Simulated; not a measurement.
# SrWO4: which input changes reach the field gradients?

Cell: a COD entry (perhaps calculated rather than measured) (listed for 0.2 GPa) whose atoms were relaxed with PBE, the cell held.

Space group I4_1/a:1 (No. 88); a = 5.3910, c = 11.8930 Å.

```csv
site,Wyckoff,site symmetry,x,y,z
Sr,4a,-4..,0.0000,0.5000,0.2500
W,4b,-4..,0.5000,0.0000,0.2500
O,16f,1,0.7370,0.8560,0.1666
```

One atom of each set is listed; the run and its k-mesh use a cell of 12 atoms with edges of 7.06, 7.06, 7.06 Å.

Reference run. The numbers come from a DFT calculation (PBE, plane waves and PAW, scalar-relativistic, 420 eV cutoff, Γ-centred 5×5×5 k-points, Fermi–Dirac smearing 0.02 eV).

It gives V_zz (10²¹ V/m²) W 11.83 (η 0.00), Sr -3.04 (η 0.00), O 2.06 (η 0.46). Each of these runs changes the input as listed (caps on SCF iterations aside):

A. hamiltonian.xc: pbe → r2scan
B. scf.initial_density.chi_scale: not typed → 0.3

Q: Which of these changes matter for the gradients?

A: 

```tsv
run	W V_zz (η)	Sr V_zz (η)	O V_zz (η)	largest change of a gradient tensor, all atoms	note
A	11.90 (0.00)	-3.15 (0.00)	2.28 (0.43)	0.22	converged; cutoff taken 500 eV
B	11.83 (0.00)	-3.04 (0.00)	2.06 (0.46)	0.00	converged
```

Run A moves them most, on O (V_zz from 2.06 to 2.28).

On the reference run: Without spin–orbit coupling the gradients at and beside W can be off by some per cent, at some sites by more. The database entry as given showed forces above 3 eV/Å or a pressure above 30 GPa, though relaxing it moves no atom far.

Cost: 3 timed runs behind this (inputs of 12 atoms) needed 31 to 51 s of wall time each, on one thread of Arm Neoverse V2. Launch command: `dft run input.yaml --threads 1 --pin off --max-ram 2560MiB --backend cpu --events-out ev --progress --plain --runs-dir out`. The hosts were shared with other jobs. The program was a development build.
